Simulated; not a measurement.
YbSe under changes of volume

One of the cells (25.244 Å³/atom); the others are scaled copies at fixed shape and fractional positions:

```xyz
2
Lattice="0.0000 2.9335 2.9335 2.9335 0.0000 2.9335 2.9335 2.9335 0.0000" Properties=species:S:1:pos:R:3 pbc="T T T"
Yb    0.0000    0.0000    0.0000
Se    2.9335    2.9335    2.9335
```

```yaml
Program: an electronic-structure code
Functional: PBEsol
Potentials_or_basis: built-in PAW
Cutoff: "420 eV (not typed: the program's choice for these potentials)"
k_mesh: 8 × 8 × 8
Occupations: fermi-dirac, width 0.05 eV
Spin: collinear spin, ferromagnetic start
Starting_moments: "[1.0, 0.0] μB"
```

```csv
volume (Å³/atom),energy over the lowest point (meV/atom),pressure (GPa)
23.729,0.00,-0.5
24.234,3.55,-1.7
24.739,10.45,-2.7
25.244,?,?
25.749,32.89,-4.4
26.254,47.80,-5.1
26.759,64.80,-5.7
```

Task: What does the run at 25.244 Å³/atom give?

Result: Energy over the lowest point 20.35 meV/atom; pressure -3.6 GPa.

Worked out: A Birch-Murnaghan fit of order 3 (a polynomial in V^(-2/3)) to the other rows has its minimum at 23.50 Å³/atom, just outside them, with B0 = V·E''(V) = 59 GPa and B' = 4.5. It gives 20.34 meV/atom at 25.244 Å³/atom, against the run's 20.35, and -dE/dV = -3.6 GPa, against -3.6.

Energies are extrapolated to zero smearing.

Caveats: without U or exact exchange the f levels are misplaced, which can close gaps and shift moments and volumes; the PAW data sets come from PBE, with cores solved anew for the run's functional, which leaves a small shift of forces and pressure; the starting moments weren't kept.

Timing: 7 timed runs behind this (PBEsol single point; inputs of 2 atoms) took 6 to 7.9 s of wall time each (median 7.1 s), on one thread of Intel Xeon at 2.3 GHz. Launch command: `dft run input.yaml --threads 1 --pin off --max-ram 3584MiB --backend cpu --events-out ev --progress --plain --runs-dir out`. The hosts were shared, and the program was a development build.
